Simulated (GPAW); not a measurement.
# Cr3GaN (Pm-3m) in GPAW: a series of runs

The runs below take Cr3GaN through band structure, with PBEsol, PBEsol+U.

All numbers are computed with GPAW 26.7.0; they aren't measurements. Logs are shortened: lines on timing, memory, paths and dates and some standing lists are left out, and cuts for length are marked. The log counts tension as positive stress, the text compression.

## (1) The crystal as given

The structure is cubic, space group Pm-3m (No. 221). Conventional cell: a = 3.829 Å, b = 3.829 Å, c = 3.829 Å, α = 90.00°, β = 90.00°, γ = 90.00°. Around Ga (site symmetry m-3m) lie 12 Cr at 2.71 Å. Cr (site symmetry 4/mmm) has 2 N at 1.91 Å as nearest neighbours. N (site symmetry m-3m) is surrounded by 6 Cr at 1.91 Å.

The cell comes from a database or a generator and needn't be the stable form of this composition.

## (2) Band structure, PBEsol, collinear spin, ferromagnetic start

Contents of run.py:

```python
from ase import Atoms
from ase.dft.bandgap import bandgap
from ase.io import write
from ase.units import GPa
from gpaw import GPAW, PW, setup_paths

setup_paths.insert(0, '.')

atoms = Atoms(['Ga', 'Cr', 'Cr', 'Cr', 'N'],
              cell=[[3.829202, 0.0, 0.0],
                    [0.0, 3.829202, 0.0],
                    [0.0, 0.0, 3.829202]],
              scaled_positions=[[0.0, 0.0, 0.0],
                                [0.5, 0.5, 0.0],
                                [0.0, 0.5, 0.5],
                                [0.5, 0.0, 0.5],
                                [0.5, 0.5, 0.5]],
              pbc=True)
atoms.set_initial_magnetic_moments([0.0, 3.0, 3.0, 3.0, 0.0])

calc = GPAW(mode=PW(800),
            xc='PBEsol',
            kpts={'size': (7, 7, 7), 'gamma': True},
            occupations={'name': 'fermi-dirac', 'width': 0.05},
            nbands=30,
            convergence={'density': 1e-05, 'energy': 1e-05},
            maxiter=150,
            txt='gpaw.txt')
atoms.calc = calc
energy = atoms.get_potential_energy()
forces = atoms.get_forces()
stress = atoms.get_stress()
calc.write('gs.gpw')
write('result.traj', atoms)
print(f'Energy: {energy:.6f} eV')
print('Forces (eV/A):')
print(forces.round(4))
print('Stress (GPa):', (stress / GPa).round(3))
print('Moments:', calc.get_magnetic_moments().round(3))
print('Fermi level:', round(calc.get_fermi_level(), 4), 'eV')
print(f'Gap: {bandgap(calc)[0]:.4f} eV, direct: {bandgap(calc, direct=True)[0]:.4f} eV')

path = atoms.cell.bandpath('GXMGRX,MR', npoints=80, eps=1e-4)
bs_calc = calc.fixed_density(kpts=path, symmetry='off', nbands=45,
                             convergence={'bands': 'CBM+6.0', 'eigenstates': 1e-6}, txt='bands.txt')
bs = bs_calc.band_structure()
bs.write('bs.json')
print(f'Gap on the path: {bandgap(bs_calc)[0]:.4f} eV')
```

Potentials or basis: PAW data sets generated in the run's folder for this functional, pw.

The run is started by

```console
$ gpaw-setup -f PBEsol Cr Ga N
$ OMP_NUM_THREADS=1 python run.py
```

gpaw.txt:

```text
__  _  _
 | _ |_)|_||  |
 |__||  | ||/\| - 26.7.0

Input parameters:
  mode=PW(ecut=800.0),
  convergence={'density': 1e-05, 'energy': 1e-05},
  kpts=MonkhorstPack(size=(7, 7, 7), gamma=True),
  maxiter=150,
  nbands=30,
  occupations=Occupations(name='fermi-dirac', width=0.05),
  xc=XC(name='PBEsol')

Diagonalizing LCAO Hamiltonian
Converting LCAO to pw mode
   .--------.
  /|        |
 * |        |
 | |        |
 |Cr  N     |
 | .-Cr-----.
 |/   Cr   /
 Ga-------*

Atoms  # Å, Bohr magnetons
|   | symbol |        x |        y |        z |    initial magnetic moments |
|---|--------|----------|----------|----------|-----------------------------|
| 0 |     Ga | 0.000000 | 0.000000 | 0.000000 | ( 0.0000,  0.0000,  0.0000) |
| 1 |     Cr | 1.914601 | 1.914601 | 0.000000 | ( 0.0000,  0.0000,  3.0000) |
| 2 |     Cr | 0.000000 | 1.914601 | 1.914601 | ( 0.0000,  0.0000,  3.0000) |
| 3 |     Cr | 1.914601 | 0.000000 | 1.914601 | ( 0.0000,  0.0000,  3.0000) |
| 4 |      N | 1.914601 | 1.914601 | 1.914601 | ( 0.0000,  0.0000,  0.0000) |

Unit cell  # Å
| periodic |        x |        y |        z |  lengths |    angles |
|----------|----------|----------|----------|----------|-----------|
|      yes | 3.829202 | 0.000000 | 0.000000 | 3.829202 | 90.000000 |
|      yes | 0.000000 | 3.829202 | 0.000000 | 3.829202 | 90.000000 |
|      yes | 0.000000 | 0.000000 | 3.829202 | 3.829202 | 90.000000 |

Number of symmetries: 48
Symmetry operations  # r_c * U_cc + t_c -> r_c
|    | kind |            matrix            |
|----|------|------------------------------|
|  0 |  E   |  1, 0, 0,  0, 1, 0,  0, 0, 1 |
|  1 |  σ   |  1, 0, 0,  0, 1, 0,  0, 0,-1 |
|  2 |  σ   |  1, 0, 0,  0, 0, 1,  0, 1, 0 |
|  3 |  C4  |  1, 0, 0,  0, 0, 1,  0,-1, 0 |
|  4 |  C4  |  1, 0, 0,  0, 0,-1,  0, 1, 0 |
|  5 |  σ   |  1, 0, 0,  0, 0,-1,  0,-1, 0 |
|  6 |  σ   |  1, 0, 0,  0,-1, 0,  0, 0, 1 |
|  7 |  C2  |  1, 0, 0,  0,-1, 0,  0, 0,-1 |
|  8 |  σ   |  0, 1, 0,  1, 0, 0,  0, 0, 1 |
|  9 |  C2  |  0, 1, 0,  1, 0, 0,  0, 0,-1 |
| 10 |  C3  |  0, 1, 0,  0, 0, 1,  1, 0, 0 |
| 11 |  S6  |  0, 1, 0,  0, 0, 1, -1, 0, 0 |
| 12 |  S6  |  0, 1, 0,  0, 0,-1,  1, 0, 0 |
| 13 |  C3  |  0, 1, 0,  0, 0,-1, -1, 0, 0 |
| 14 |  C4  |  0, 1, 0, -1, 0, 0,  0, 0, 1 |
| 15 |  S4  |  0, 1, 0, -1, 0, 0,  0, 0,-1 |
| 16 |  C3  |  0, 0, 1,  1, 0, 0,  0, 1, 0 |
| 17 |  S6  |  0, 0, 1,  1, 0, 0,  0,-1, 0 |
| 18 |  σ   |  0, 0, 1,  0, 1, 0,  1, 0, 0 |
| 19 |  C4  |  0, 0, 1,  0, 1, 0, -1, 0, 0 |
| 20 |  C2  |  0, 0, 1,  0,-1, 0,  1, 0, 0 |
| 21 |  S4  |  0, 0, 1,  0,-1, 0, -1, 0, 0 |
| 22 |  S6  |  0, 0, 1, -1, 0, 0,  0, 1, 0 |
| 23 |  C3  |  0, 0, 1, -1, 0, 0,  0,-1, 0 |
| 24 |  S6  |  0, 0,-1,  1, 0, 0,  0, 1, 0 |
| 25 |  C3  |  0, 0,-1,  1, 0, 0,  0,-1, 0 |
| 26 |  C4  |  0, 0,-1,  0, 1, 0,  1, 0, 0 |
| 27 |  σ   |  0, 0,-1,  0, 1, 0, -1, 0, 0 |
| 28 |  S4  |  0, 0,-1,  0,-1, 0,  1, 0, 0 |
| 29 |  C2  |  0, 0,-1,  0,-1, 0, -1, 0, 0 |
| 30 |  C3  |  0, 0,-1, -1, 0, 0,  0, 1, 0 |
| 31 |  S6  |  0, 0,-1, -1, 0, 0,  0,-1, 0 |
| 32 |  C4  |  0,-1, 0,  1, 0, 0,  0, 0, 1 |
| 33 |  S4  |  0,-1, 0,  1, 0, 0,  0, 0,-1 |
| 34 |  S6  |  0,-1, 0,  0, 0, 1,  1, 0, 0 |
| 35 |  C3  |  0,-1, 0,  0, 0, 1, -1, 0, 0 |
| 36 |  C3  |  0,-1, 0,  0, 0,-1,  1, 0, 0 |
| 37 |  S6  |  0,-1, 0,  0, 0,-1, -1, 0, 0 |
| 38 |  σ   |  0,-1, 0, -1, 0, 0,  0, 0, 1 |
| 39 |  C2  |  0,-1, 0, -1, 0, 0,  0, 0,-1 |
| 40 |  σ   | -1, 0, 0,  0, 1, 0,  0, 0, 1 |
| 41 |  C2  | -1, 0, 0,  0, 1, 0,  0, 0,-1 |
| 42 |  C2  | -1, 0, 0,  0, 0, 1,  0, 1, 0 |
| 43 |  S4  | -1, 0, 0,  0, 0, 1,  0,-1, 0 |
| 44 |  S4  | -1, 0, 0,  0, 0,-1,  0, 1, 0 |
| 45 |  C2  | -1, 0, 0,  0, 0,-1,  0,-1, 0 |
| 46 |  C2  | -1, 0, 0,  0,-1, 0,  0, 0, 1 |
| 47 |  i   | -1, 0, 0,  0,-1, 0,  0, 0,-1 |

BZ-sampling:
  Number of BZ points: 343
  Number of IBZ points: 20

  Monkhorst-Pack size: [7, 7, 7]
  Monkhorst-Pack shift: [0, 0, 0]

K-points  # in reciprocal-cell coordinates
|     |                                coordinates |     weight |
|-----|--------------------------------------------|------------|
|   0 | (  0.00000000,   0.00000000,   0.00000000) | 0.00291545 |
|   1 | (  0.14285714,   0.00000000,   0.00000000) | 0.01749271 |
|   2 | (  0.14285714,   0.14285714,   0.00000000) | 0.03498542 |
|   3 | (  0.14285714,   0.14285714,   0.14285714) | 0.02332362 |
|   4 | (  0.28571429,   0.00000000,   0.00000000) | 0.01749271 |
|   5 | (  0.28571429,   0.14285714,   0.00000000) | 0.06997085 |
|   6 | (  0.28571429,   0.14285714,   0.14285714) | 0.06997085 |
|   7 | (  0.28571429,   0.28571429,   0.00000000) | 0.03498542 |
|   8 | (  0.28571429,   0.28571429,   0.14285714) | 0.06997085 |
|   9 | (  0.28571429,   0.28571429,   0.28571429) | 0.02332362 |
| ... |                                            |            |
|  19 | (  0.42857143,   0.42857143,   0.42857143) | 0.02332362 |

Plane wave coefficients: 2905
Cutoff: 800.0 eV

Spin-components: 2 (collinear spins)
Bands:           30
Projectors:      28
Spin-degeneracy: 1
Datatype:        complex128

Parallelization:
  kpt:    1
  domain: 1
  band:   1

Density:
  Valence electrons: 26.0
  Components: 2
  Grid points: [25 25 25]
  Charge: 0.0  # |e|

Potential:
  Grid points: [25 25 25]

species:
  Ga:
    name:    Gallium
    Z:       31.0
    valence: 3
    core:    28
    charge:  0.0  # [|e|]
    compensation charges:
      type: gauss
      rc: 0.37  # [Å]
      lmax: 2
    cutoffs:
      filter: 2.06  # [Å]
      core: 4.17  # [Å]
    projectors
    | kind |    occ | energy [eV] | rcut [Å] |
    |------|--------|-------------|----------|
    |   4s |  2.000 |      -8.959 |    1.164 |
    |   4p |  1.000 |      -2.572 |    1.164 |
    |    s |        |      18.252 |    1.164 |
    |    p |        |      24.640 |    1.164 |
    |    d |        |       0.000 |    1.164 |

    Using partial waves for Ga as LCAO basis

  Cr:
    name:    Chromium
    Z:       24.0
    valence: 6
    core:    18
    charge:  0.0  # [|e|]
    compensation charges:
      type: gauss
      rc: 0.35  # [Å]
      lmax: 2
    cutoffs:
      filter: 2.14  # [Å]
      core: 3.04  # [Å]
    projectors
    | kind |    occ | energy [eV] | rcut [Å] |
    |------|--------|-------------|----------|
    |   4s |  1.000 |      -4.015 |    1.164 |
    |   4p |  0.000 |      -0.955 |    1.217 |
    |   3d |  5.000 |      -2.928 |    1.111 |
    |    s |        |      23.196 |    1.164 |
    |    p |        |      26.257 |    1.217 |
    |    d |        |      24.283 |    1.111 |

    Using partial waves for Cr as LCAO basis

  N:
    name:    Nitrogen
    Z:       7.0
    valence: 5
    core:    2
    charge:  0.0  # [|e|]
    compensation charges:
      type: gauss
      rc: 0.18  # [Å]
      lmax: 2
    cutoffs:
      filter: 1.11  # [Å]
      core: 0.96  # [Å]
    projectors
    | kind |    occ | energy [eV] | rcut [Å] |
    |------|--------|-------------|----------|
    |   2s |  2.000 |     -18.455 |    0.603 |
    |   2p |  3.000 |      -7.035 |    0.529 |
    |    s |        |       8.756 |    0.603 |
    |    p |        |      20.177 |    0.529 |
    |    d |        |       0.000 |    0.577 |

    Using partial waves for N as LCAO basis

Reference energy: -139979.777817  # eV

eigensolver:
  PPCG
  Converge bands: occupied
  niter=2

density mixing:
  MSR1-Mixer
  Pratt-step length: 0.05
  Maximum mixing coefficient: 0.75
  Old densities: 10
  SVD Regularization: 0.005
  Good broyden scale: 1.0
  Trust region scale: 1.0
  Backstep threshold: 4.0
  History deletion threshold: 6.0
  Fourier metric: weight=20.0, sigma=0.015

occupation numbers:
  Fermi-Dirac:
    width: 0.0500  # eV

poisson solver:
  ecut: 6400.0  # eV

xc functional:
  name: PBEsol with 2 nearest neighbor stencil

convergence criteria:
- Maximum integral of absolute [dens]ity change: 1e-05 electrons / valence electron
- Maximum [total energy] change in last 3 cyles: 1e-05 eV / valence electron
- Maximum integral of absolute [eigenst]ate change: 4e-08 eV^2 / valence electron
maximum number of iterations: 150

SCF iterations
|iter     | |      energy | eigst |  dens |  magmom |
|---------|-|-------------|-------|-------|---------|
|iter:   1| |  -44.303466 | +0.17 |       |  +8.9802|
|iter:   2| |  -43.909039 | -1.45 | -0.70 |  +8.8335|
|iter:   3| |  -43.308346 | -0.96 | -0.74 |  +7.2228|
|iter:   4| |  -43.448607 | -2.27 | -1.06 |  +6.3197|
|iter:   5| |  -43.543000 | -2.73 | -1.28 |  +5.3285|
|iter:   6| |  -43.572551 | -2.54 | -1.42 |  +4.5442|
|iter:   7| |  -43.636341 | -2.33 | -1.61 |  +2.3705|
|iter:   8| |  -43.776927 | -2.35 | -1.29 |  +1.0447|
|iter:   9| |  -43.836366 | -2.19 | -1.51 |  -0.5636|
|iter:  10| |  -43.861642 | -2.72 | -1.47 |  -0.1342|
|iter:  11| |  -43.863685 | -3.85 | -2.04 |  +0.2171|
|iter:  12| |  -43.865345 | -3.45 | -2.27 |  -0.1479|
|iter:  13| |  -43.865475 | -4.01 | -2.28 |  +0.0878|
|iter:  14| |  -43.865390c| -4.28 | -2.75 |  -0.0939|
|iter:  15| |  -43.865682 | -4.73 | -2.69 |  +0.0156|
|iter:  16| |  -43.865687 | -6.36 | -3.51 |  +0.0083|
|iter:  17| |  -43.865688c| -6.84 | -3.79 |  +0.0012|
|iter:  18| |  -43.865687c| -7.59c| -4.54 |  -0.0002|
|iter:  19| |  -43.865688c| -7.90c| -5.05c|  -0.0001|

Converged in 19 steps
Energy contributions relative to reference atoms: (reference = -139979.777817)

Energy contributions:
  Kinetic:         -22.936724
  Coulomb:           8.455173
  Zero:              0.846882
  External:          0.000000
  Xc:              -30.211610
  Entropy:          -0.038817
  Spinorbit:         0.000000
  ----------------------------
  Free energy:     -43.885096
  Extrapolated:    -43.865688

dipole moment: (-19.189242, -19.189242, -19.189242)  # |e|*Ang

Total magnetic moment: (0.000000, 0.000000, -0.000085)

Local magnetic moments
|        x |        y |         z |
|----------|----------|-----------|
| 0.000000 | 0.000000 |  0.000004 |  # Ga   0
| 0.000000 | 0.000000 | -0.000024 |  # Cr   1
| 0.000000 | 0.000000 | -0.000024 |  # Cr   2
| 0.000000 | 0.000000 | -0.000024 |  # Cr   3
| 0.000000 | 0.000000 | -0.000004 |  # N    4

Fermi level: 10.336
Eigenvalues  # (at kpt = [0.000, 0.000, 0.000])
| band index |      eig [eV] | occ [0-1] |      eig [eV] | occ [0-1] |
|------------|---------------|-----------|---------------|-----------|
|          0 |        -6.939 |     1.000 |        -6.939 |     1.000 |
|        ... |               |           |               |           |
|          2 |         5.703 |     1.000 |         5.703 |     1.000 |
|          3 |         5.703 |     1.000 |         5.703 |     1.000 |
|          4 |         5.703 |     1.000 |         5.703 |     1.000 |
|          5 |         7.547 |     1.000 |         7.547 |     1.000 |
|          6 |         7.547 |     1.000 |         7.547 |     1.000 |
|          7 |         7.547 |     1.000 |         7.547 |     1.000 |
[... 8 lines left out ...]
|         16 |        12.122 |     0.000 |        12.122 |     0.000 |
|         17 |        12.122 |     0.000 |        12.122 |     0.000 |
|        ... |               |           |               |           |
|         29 |        21.848 |     0.000 |        21.848 |     0.000 |

No gap
No difference between direct/indirect transitions

Forces  # eV/Ang
|        x |        y |        z |
|----------|----------|----------|
|  0.00000 |  0.00000 |  0.00000 |  # Ga   0
|  0.00000 |  0.00000 | -0.00000 |  # Cr   1
| -0.00000 |  0.00000 |  0.00000 |  # Cr   2
|  0.00000 | -0.00000 |  0.00000 |  # Cr   3
| -0.00000 | -0.00000 | -0.00000 |  # N    4

Stress tensor  # eV/Ang^3
|        x |        y |        z |
|----------|----------|----------|
| 0.042074 | 0.000000 | 0.000000 |
| 0.000000 | 0.042074 | 0.000000 |
| 0.000000 | 0.000000 | 0.042074 |

# Writing to gs.gpw (mode='')
```

Wall time 6.2 min (1 thread of AMD EPYC 7R43 (Zen 3), shared host); peak memory 0.69 GiB.

Results:

```
Free energy             : -43.8851 eV
Pressure                : -6.7 GPa
Band gap along the path : none (metal or under the smearing width)
Net moment              : 0.00 μB per cell
```

Levels at the corners of the path, in eV from the Fermi level:
Spin up:
```tsv
point	band 10	band 11	band 12	band 13	band 14	band 15	band 16	band 17
Γ	-2.60	0.10	0.10	0.10	0.48	0.48	1.62	1.79
X	-1.38	-0.57	-0.37	0.07	0.07	0.33	0.72	1.29
M	-1.12	-0.95	-0.95	0.00	0.11	0.45	0.60	0.75
Γ	-2.60	0.10	0.10	0.10	0.48	0.48	1.62	1.79
R	-1.15	-1.15	-0.94	-0.94	-0.94	0.53	0.53	1.56
X	-1.38	-0.57	-0.37	0.07	0.07	0.33	0.72	1.29
M	-1.12	-0.95	-0.95	0.00	0.11	0.45	0.60	0.75
R	-1.15	-1.15	-0.94	-0.94	-0.94	0.53	0.53	1.56
```
Spin down:
| point | band 10 | band 11 | band 12 | band 13 | band 14 | band 15 | band 16 | band 17 |
| --- | --- | --- | --- | --- | --- | --- | --- | --- |
| Γ | -2.60 | 0.10 | 0.10 | 0.10 | 0.48 | 0.48 | 1.62 | 1.79 |
| X | -1.38 | -0.57 | -0.37 | 0.07 | 0.07 | 0.33 | 0.72 | 1.29 |
| M | -1.12 | -0.95 | -0.95 | 0.00 | 0.11 | 0.45 | 0.60 | 0.75 |
| Γ | -2.60 | 0.10 | 0.10 | 0.10 | 0.48 | 0.48 | 1.62 | 1.79 |
| R | -1.15 | -1.15 | -0.94 | -0.94 | -0.94 | 0.53 | 0.53 | 1.56 |
| X | -1.38 | -0.57 | -0.37 | 0.07 | 0.07 | 0.33 | 0.72 | 1.29 |
| M | -1.12 | -0.95 | -0.95 | 0.00 | 0.11 | 0.45 | 0.60 | 0.75 |
| R | -1.15 | -1.15 | -0.94 | -0.94 | -0.94 | 0.53 | 0.53 | 1.56 |

Caveat: the starting moments collapsed, and a magnetic state may lie lower.

## (3) Band structure, PBEsol+U, collinear spin, ferromagnetic start

Changes to run.py since step 2:

```diff
@@ -24,2 +24,3 @@
             occupations={'name': 'fermi-dirac', 'width': 0.05},
+            setups={'Cr': ':d,1.0'},
             nbands=30,
```

Potentials or basis: PAW data sets generated in the run's folder for this functional, pw.

The run is started by

```console
$ gpaw-setup -f PBEsol Cr Ga N
$ OMP_NUM_THREADS=1 python run.py
```

Run time: 5.6 min. Hardware: 1 thread of AMD EPYC 7R43 (Zen 3), shared host; peak memory 0.69 GiB.

The run converged. Its results:

```yaml
Free_energy: -40.6544 eV
Pressure: 8.3 GPa
Band_gap_along_the_path: none (metal or under the smearing width)
Net_moment: 6.02 μB per cell
Site_moments: Ga -0.11; Cr +1.94; N -0.08 μB
```

Levels at the corners of the path, in eV from the Fermi level:
Spin up:
```tsv
point	band 12	band 13	band 14	band 15	band 16	band 17	band 18	band 19	band 20	band 21
Γ	-1.10	-1.10	-0.62	-0.62	0.47	0.93	0.93	0.93	1.88	1.88
X	-1.59	-0.94	-0.94	-0.77	-0.39	0.57	0.57	0.93	2.59	3.06
M	-1.90	-1.10	-0.86	-0.70	-0.40	-0.38	1.21	1.21	1.27	4.35
Γ	-1.10	-1.10	-0.62	-0.62	0.47	0.93	0.93	0.93	1.88	1.88
R	-1.92	-1.92	-1.92	-0.75	-0.75	0.59	0.59	0.59	1.77	2.90
X	-1.59	-0.94	-0.94	-0.77	-0.39	0.57	0.57	0.93	2.59	3.06
M	-1.90	-1.10	-0.86	-0.70	-0.40	-0.38	1.21	1.21	1.27	4.35
R	-1.92	-1.92	-1.92	-0.75	-0.75	0.59	0.59	0.59	1.77	2.90
```
Spin down:
```csv
point,band 8,band 9,band 10,band 11,band 12,band 13
Γ,-1.95,-1.62,-1.62,1.74,1.74,1.81
X,-1.91,-1.64,-0.27,0.79,1.30,1.36
M,-1.67,-0.28,-0.28,0.28,0.28,1.01
Γ,-1.95,-1.62,-1.62,1.74,1.74,1.81
R,-2.17,-0.30,-0.30,-0.30,0.34,0.34
X,-1.91,-1.64,-0.27,0.79,1.30,1.36
M,-1.67,-0.28,-0.28,0.28,0.28,1.01
R,-2.17,-0.30,-0.30,-0.30,0.34,0.34
```

Caveat: only a ferromagnetic start was run, and an antiferromagnetic order may lie lower in energy. The state reached can hang on the start; a lower one may exist.
